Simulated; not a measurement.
## KSrCO3F: ⁸⁷Sr nuclear quadrupole resonance

Cell: a refined structure from the COD, ions relaxed with PBE at fixed cell.

Space group P-6m2 (No. 187); a = 5.2598, c = 4.6956 Å, γ = 120.00°.

| site | Wyckoff | site symmetry | x | y | z |
| --- | --- | --- | --- | --- | --- |
| K | 1a | -6m2 | 0.0000 | 0.0000 | 0.0000 |
| Sr | 1f | -6m2 | 0.6667 | 0.3333 | 0.5000 |
| C | 1d | -6m2 | 0.3333 | 0.6667 | 0.5000 |
| O | 3k | mm2 | 0.6181 | 0.8091 | 0.5000 |
| F | 1e | -6m2 | 0.6667 | 0.3333 | 0.0000 |

One atom of each set is listed.

The numbers come from a DFT calculation (PBE, plane waves and PAW, scalar-relativistic, 420 eV cutoff, Γ-centred 4×4×4 k-points, Fermi–Dirac smearing 0.02 eV).

⁸⁷Sr: I = 9/2, Q = 305.0 mb (year-2017 value). Static lattice, zero field.

Task: The simulated lines lie at 0.911, 1.82, 2.73, 3.64 MHz. What are |C_Q|, η and |V_zz| at Sr?

Result: For I = 9/2 and η = 0 the lines are |C_Q|/24 times 1, 2, 3 and 4; η shifts the lowest up most. Here |C_Q| = 21.9 MHz, η = 0.00 and |V_zz| = 2.96 × 10²¹ V/m². The calculation gives V_zz negative; the lines don't show the sign. The site has 2 F at 2.35 Å, 6 O at 2.64 Å.

An axis of threefold or higher order runs through Sr, so V_zz lies along it and η is zero.

Without spin–orbit coupling (the program notes it for Sr) the gradients can shift by some per cent, and by up to a factor of two, as the program warns.

The relaxation (4 steps) took 19 s of wall time (19 s of CPU time) and 0.48 GiB at its peak, on 1 thread of Intel Xeon Platinum 8259CL CPU @ 2.50GHz (Skylake/Cascade Lake) (x86_64; 48 cores open to the job, memory cap 3.0 GiB, no GPU), a shared host with a load of 0.6 a core.
